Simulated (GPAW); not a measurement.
A run of GPAW 26.7.0 is set up as follows.

File run.py:

```python
from ase.eos import EquationOfState
from ase.io import Trajectory, read
from ase.units import GPa
from gpaw import GPAW, PW, setup_paths

setup_paths.insert(0, '.')

atoms = read('ScF3.cif')

traj = Trajectory('eos.traj', 'w')
volumes, energies = [], []
for x in [0.94, 0.96, 0.98, 1.0, 1.02, 1.04, 1.06]:
    a = atoms.copy()
    a.set_cell(atoms.cell * x**(1 / 3), scale_atoms=True)
    calc = GPAW(mode=PW(800),
                xc='PBE',
                kpts={'size': (6, 6, 6), 'gamma': True},
                occupations={'name': 'fermi-dirac', 'width': 0.05},
                setups={'F': 'jth', 'Sc': 'jth'},
                nbands=-14,
                convergence={'density': 1e-05, 'energy': 1e-05},
                maxiter=150,
                txt=f'eos-{x:.2f}.txt')
    a.calc = calc
    energies.append(a.get_potential_energy(force_consistent=True))
    volumes.append(a.get_volume())
    p = -a.get_stress()[:3].mean() / GPa
    calc.write(f'eos-{x:.2f}.gpw')
    traj.write(a)
    print(f'{x:.2f} {volumes[-1]:10.4f} A^3 {energies[-1]:14.6f} eV {p:9.3f} GPa', flush=True)

v0, e0, B = EquationOfState(volumes, energies, eos='birchmurnaghan').fit()
print(f'V0 = {v0:.4f} A^3, E0 = {e0:.6f} eV, B0 = {B / GPa:.2f} GPa')
```

ScF3.cif

```cif
data_ScF3
_cell_length_a 4.01245000
_cell_length_b 4.01245000
_cell_length_c 4.01245000
_cell_angle_alpha 90.00000000
_cell_angle_beta 90.00000000
_cell_angle_gamma 90.00000000
_space_group_name_H-M_alt 'P1'
_space_group_name_Hall 'P 1'
_space_group_IT_number 1
loop_
_space_group_symop_operation_xyz
'x,y,z'
loop_
_atom_site_label
_atom_site_type_symbol
_atom_site_symmetry_multiplicity
_atom_site_Wyckoff_symbol
_atom_site_fract_x
_atom_site_fract_y
_atom_site_fract_z
_atom_site_occupancy
Sc1 Sc 1 a 0.0000000000 0.0000000000 0.0000000000 1
F1 F 1 a 0.0000000000 0.0000000000 0.5000000000 1
F2 F 1 a 0.0000000000 0.5000000000 0.0000000000 1
F3 F 1 a 0.5000000000 0.0000000000 0.0000000000 1
```

Potentials or basis: JTH PAW 2.0, PBE, pw.

The run is started by

```console
$ OMP_NUM_THREADS=1 python run.py
```

Q: Estimate the bulk modulus.

A: 90 GPa.

Q: Predict the pressure derivative of the bulk modulus.

A: 4.3.

Q: Estimate the equilibrium volume.

A: 16.83 Å³/atom.

Energy against volume, from the lowest point:
| volume (Å³/atom) | energy (meV/atom) |
| --- | --- |
| 15.181 | 54.57 |
| 15.504 | 34.00 |
| 15.827 | 18.75 |
| 16.150 | 8.22 |
| 16.473 | 2.27 |
| 16.796 | 0.00 |
| 17.119 | 1.38 |

Caveat: the program truncates these outside data sets. PBE usually gives volumes a little too large and moduli too small.

Time and hardware: the PBE equation of state behind this (4 atoms in its input) needed 2.2 min of wall time on one thread of Intel Xeon 6975P-C (Granite Rapids). The host was shared, so the time is rough.
